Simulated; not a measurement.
Strain and the gap of HfS2 (P-3m1)

HfS2 (P-3m1) from a database structure, relaxed with r2SCAN+rVV10. Space group P-3m1 (No. 164), trigonal; conventional cell a = 3.630 Å, c = 5.879 Å, 22.36 Å³ an atom. Hf is surrounded by 6 S at 2.54 Å; S is surrounded by 3 Hf at 2.54 Å.

The axes x, y and z are those of this cell:
```
Hf S
1.0
     3.63025    0.00000    0.00000
    -1.81512    3.14388    0.00000
     0.00000    0.00000    5.87871
Hf S
1 2
Direct
  0.00000 0.00000 0.00000
  0.66667 0.33333 0.75538
  0.33333 0.66667 0.24462
```

Unstrained: With PBE the valence top lies at k = (-0.083, 0.003, 0.003) and the conduction bottom at L, 1.027 eV higher; the smallest vertical gap, at k = (0, 1/4, 1/4), is 1.893 eV. r2SCAN gives an indirect gap of 1.345 eV, from k = (-0.083, 0.003, 0.003) to L; the least direct gap is 2.241 eV at k = (0, 1/4, 1/4). With HSE06 the valence top lies at k = (-0.083, 0.003, 0.003) and the conduction bottom at L, 1.851 eV higher; the smallest vertical gap, at k = (0, 1/4, 1/4), is 2.821 eV. Meshes: PBE 12×12×4, r2SCAN 12×12×4, HSE06 6×6×4. Strains are changes of length per length, and xy shears are angles. After each strain the atoms were relaxed again with r2SCAN+rVV10 within the symmetry that the strain leaves, so tilts or polar shifts that break it weren't tested; points keep the names that they have in the unstrained zone. The values are computed, spin-unpolarised, and not measurements.

Changes of the least gap in eV (an overlap counts as a negative gap):
```tsv
strain	volume change (%)	space group	PBE	r2SCAN	HSE06
isotropic -5.23 % on every length	-14.9	P-3m1	-0.798	-0.822	-0.920
epitaxial -2.92 % in the xy plane, free normal strain +1.19 %	-4.6	P-3m1	-0.312	-0.306	-0.355
uniaxial -3.57 % along y	-3.6	C2/m	-0.275	-0.272	-0.311
xy shear, engineering strain (angle) -0.81 %	0.0	P-1	-0.013	-0.014	-0.015
```

Isotropic -5.23 % on every length. HSE06: the gap goes from 1.851 to 0.931 eV (-0.920 eV); the edges go from (-0.083, 0.003, 0.003) → L to Γ → L. Stress change with PBE, compression positive: xx +12.77, yy +12.77, zz +6.28 GPa.

Epitaxial -2.92 % in the xy plane, free normal strain +1.19 %. HSE06: the gap goes from 1.851 to 1.496 eV (-0.355 eV); the edges go from (-0.083, 0.003, 0.003) → L to Γ → L. Stress change with PBE, compression positive: xx +5.46, yy +5.46, zz +0.38 GPa.

Uniaxial -3.57 % along y, other directions held. HSE06: the gap goes from 1.851 to 1.540 eV (-0.311 eV); the edges go from (-0.083, 0.003, 0.003) → L to Γ → L. Stress change with PBE, compression positive: xx +1.25, yy +5.52, zz +0.57, yz +0.20 GPa.

Xy shear, engineering strain (angle) -0.81 %. HSE06: the gap goes from 1.851 to 1.836 eV (-0.015 eV); the L points, equivalent before, split by 26 meV, and the conduction bottom lies at those like (1/2, 1/2, 1/2); the edges go from (-0.083, 0.003, 0.003) → L to (-0.073, -0.018, 0.003) → L. Stress change with PBE, compression positive: xx 0.00, yy +0.01, zz 0.00, xy +0.46, xz -0.03 GPa.

Spin-orbit coupling is left out, which matters wherever the heavy atoms make up the band edges.

Where an edge lies off the special points, it is a point of the mesh or the k point where a search put PBE's edge or least direct gap, reused for the other functionals, whose own edges may lie a little apart.

Coordinates of k points refer to the reciprocal vectors of the primitive cell of the runs.

The meshes of the hybrids are coarse, so their gaps aren't converged to the digits shown.

Wall times with 3 atoms in the input: PBE single point (5 runs), 1.6 to 7.7 s each; r2SCAN single point (5 runs), 4.4 to 18 s each; HSE06 single point (5 runs), 46 to 92 s each. They ran on 4 threads of Arm Neoverse V1. Launch command: `dft run input.yaml --threads 4 --pin off --max-ram 5529MiB --backend cpu --events-out ev --progress --plain --runs-dir out`. This isn't a like-for-like benchmark. The hosts were shared, and the program was a development build.
